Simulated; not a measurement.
Does relaxation matter for the field gradients of HfI4?

Start: a computed structure from the Materials Project (it need not be an observed phase), atoms as given.

Space group C2/c (No. 15); a = 12.1837, b = 12.1484, c = 13.0725 Å, β = 116.06°.

| site | Wyckoff | site symmetry | x | y | z |
| --- | --- | --- | --- | --- | --- |
| Hf | 8f | 1 | 0.5761 | 0.3632 | 0.6242 |
| I5 | 8f | 1 | 0.5599 | 0.3881 | 0.1174 |
| I6 | 8f | 1 | 0.8333 | 0.1177 | 0.1337 |
| I8 | 8f | 1 | 0.3025 | 0.1215 | 0.1374 |
| I11 | 8f | 1 | 0.4473 | 0.8575 | 0.3894 |

One atom of each set is listed; the run and its k-mesh use a cell of 20 atoms with edges of 8.60, 8.60, 13.07 Å.

Method: Kohn–Sham DFT, r2SCAN, plane waves and PAW, scalar-relativistic, 500 eV cutoff, Γ-centred 4×4×3 k-points, Fermi–Dirac smearing 0.01 eV.

The largest force at the start is 0.065 eV/Å. Relaxing the ions at fixed cell moves them by 0.021 Å at most (atom 6, I) and 0.013 Å rms. End positions:

Hf (0.5759, 0.3636, 0.6245)
I5 (0.5602, 0.3875, 0.1174)
I6 (0.8327, 0.1161, 0.1332)
I8 (0.3029, 0.1217, 0.1376)
I11 (0.4480, 0.8576, 0.3886)

| site | moved (Å) | first shell before | first shell after | V_zz before (10²¹ V/m²) | η before |
| --- | --- | --- | --- | --- | --- |
| Hf | 0.007 | 6 I at 2.69–3.03 Å | 6 I at 2.70–3.03 Å | -6.51 | 0.54 |
| I5 | 0.009 | 2 Hf at 2.87–3.03 Å, angle 98° | 2 Hf at 2.87–3.03 Å, angle 98° | -26.5 | 0.52 |
| I6 | 0.021 | 2 Hf at 2.87–3.02 Å, angle 97° | 2 Hf at 2.87–3.02 Å, angle 97° | -26.3 | 0.53 |
| I8 | 0.005 | 1 Hf at 2.69 Å | 1 Hf at 2.70 Å | 19.18 | 0.48 |
| I11 | 0.016 | 1 Hf at 2.69 Å | 1 Hf at 2.70 Å | 18.83 | 0.42 |

Question: How do the gradients change?

Answer: 

```tsv
site	V_zz after	η after	change of V_zz
Hf	-6.44	0.53	+0.07
I5	-26.8	0.50	-0.22
I6	-26.5	0.50	-0.21
I8	19.65	0.46	+0.47
I11	19.28	0.41	+0.45
```

The largest change of V_zz is on I8, from 19.18 to 19.65. In per cent, |V_zz| changes by -1 on Hf, +1 to +2 on I (all sites that start above 0.5).

Without spin–orbit coupling the gradients at and beside Hf and I can be off by some per cent, at some sites by more. With these PAW files V_zz is typically within 2 to 3 % of all-electron values, but misses above 10 % occur on I.

Of two timed runs behind this (inputs of 20 atoms), the shorter took 6.4 min of wall time and the longer 16 min, on 4 threads of Arm Neoverse N1. Launch command: `dft run input.yaml --threads 4 --pin off --max-ram 8192MiB --backend cpu --events-out ev --progress --plain --runs-dir out`. The hosts were shared, and the program was a development build.
